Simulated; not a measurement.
# Ru under changes of volume

One of the cells (13.575 Å³/atom); the others are scaled copies at fixed shape and fractional positions:

```
CELL_PARAMETERS angstrom
2.70580 0.00000 0.00000
-1.35290 2.34329 0.00000
0.00000 0.00000 4.28190
ATOMIC_POSITIONS crystal
Ru 0.66667 0.33333 0.75000
Ru 0.33333 0.66667 0.25000
```

| Item | Value |
| --- | --- |
| Program | unnamed code |
| Functional | r2SCAN |
| Potentials or basis | all-electron LAPW, scalar-relativistic |
| Cutoff | 281 eV (chosen from the basis error) |
| Basis error allowed | 0.001 eV/atom |
| k mesh | 11 × 11 × 6 |
| Occupations | fermi-dirac, width 0.05 eV |
| Spin | no spin polarisation |

```tsv
volume (Å³/atom)	energy over the lowest point (meV/atom)	pressure (GPa)
12.760	46.25	21.6
13.032	17.30	12.9
13.303	2.39	5.0
13.575	0.00	-1.9
13.846	8.76	-8.1
14.118	27.43	-13.6
14.389	?	?
```

Q: What does the run at 14.389 Å³/atom give?

A: Energy over the lowest point 54.90 meV/atom; pressure -18.5 GPa.

Worked out: A Birch-Murnaghan fit of order 3 (a polynomial in V^(-2/3)) to the other rows has its minimum at 13.49 Å³/atom with B0 = V·E''(V) = 338 GPa and B' = 4.7 at fixed shape and positions, which overstates the stiffness. It gives 54.90 meV/atom at 14.389 Å³/atom, against the run's 54.90, and -dE/dV = -18.6 GPa, against -18.5.

Energies are extrapolated to zero smearing.

The runs don't all hold the same shells in valence.

Time and hardware: 7 timed runs behind this (r2SCAN single point; inputs of 2 atoms) took 14 to 20 s of wall time each (median 18 s), on one thread of AMD EPYC 7R13 (Zen 3). Launch command: `dft run input.yaml --threads 1 --pin off --max-ram 3072MiB --backend cpu --events-out ev --progress --plain --runs-dir out`. The hosts were shared, so the times are rough. The program was a development build.
